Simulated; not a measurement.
Space group Pm-3m (No. 221). a = 3.993 Å, b = 3.993 Å, c = 3.993 Å, α = 90.00°, β = 90.00°, γ = 90.00°
```
atom site symmetry x y z
  In    1a m-3m  0.0000  0.0000  0.0000
  Pt    3c    4/mm.m  0.5000  0.5000  0.0000
```

Equation of state of this InPt₃ structure (not necessarily the ground state), with shape and atoms relaxed at each volume where symmetry leaves them free. It has no gap at any of these volumes. The calculation used DFT PBEsol, scalar-relativistic, plane waves, PAW.

Cutoff 420 eV; k points 10×10×10 on the computed 4-atom cell (Γ-centred); Gaussian smearing, width 0.10 eV; no spin polarisation.

```
V (Å³/atom) E − E(largest V) (meV/atom) P (GPa)
     14.960                         9.93    16.65
     15.437                       -25.62     7.53
     15.915                       -36.40    -0.02
     16.392                       -26.66    -6.25
     16.869                         0.00   -11.39
```

Q: Fit a third-order Birch–Murnaghan equation to E(V).

A: V0 = 15.91 Å³/atom, B0 = 229 GPa, B0' = 5.3.

Spin-orbit coupling is left out, which matters for the bands of heavy elements.

Wall times with 4 atoms in the input, where recorded: PBEsol single point (7 runs), 6.2 to 10 s each on one thread; PBEsol cell relaxation, 7.3 s on 4 threads. They ran on Arm Neoverse V2. The times give a sense of scale, and aren't a controlled comparison. The hosts were shared with other jobs. The program was a development build.
